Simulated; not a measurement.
Runs of the program on SnAs. It takes space group Fm-3m (No. 225, cubic). The conventional cell has a = 5.681 Å, b = 5.681 Å, c = 5.681 Å, α = 90.00°, β = 90.00°, γ = 90.00°. Around Sn (site symmetry m-3m) lie 6 As at 2.84 Å. As (site symmetry m-3m) is surrounded by 6 Sn at 2.84 Å.

| level | pressure (GPa) | relaxed volume (Å³/atom) |
| --- | --- | --- |
| RPBE+D4 | 0.0 | (a) |
| revPBE+D4 | 0.0 | 23.21 |
| PBEsol+D3(BJ) | 0.0 | 22.46 |
| revPBE+D3(BJ) | 0.0 | (b) |
| BLYP+D3(BJ) | 0.0 | 23.93 |

Alike in all rows: task relaxation of cell and atoms; potentials or basis built-in PAW; no spin polarisation; cell relaxed; k mesh 8 × 8 × 8; cutoff (eV) 420; smearing fermi-dirac 0.05 eV.

Q: Fill in the values left out.

A: (a) 23.07; (b) 23.03.

Caveats: the plane-wave basis is chosen anew once the cell has moved, so the energies of steps on either side of that aren't comparable; the PAW data sets come from PBE, with cores solved anew for the run's functional, which leaves a small shift of forces and pressure; pairwise dispersion overbinds metals, which lowers pressure and volume (some runs).

Runs at the PBE level aren't shown here.

Wall-clock times with 2 atoms in the input: revPBE+D3(BJ) cell relaxation, 2.9 s; revPBE+D4 cell relaxation, 3.2 s; RPBE+D4 cell relaxation, 4 s; PBEsol+D3(BJ) cell relaxation, 4.1 s; BLYP+D3(BJ) cell relaxation, 4.4 s. They ran on 2 threads of Arm Neoverse V1. Each time covers all that its run computed. The hosts were shared with other jobs. The program was a development build.
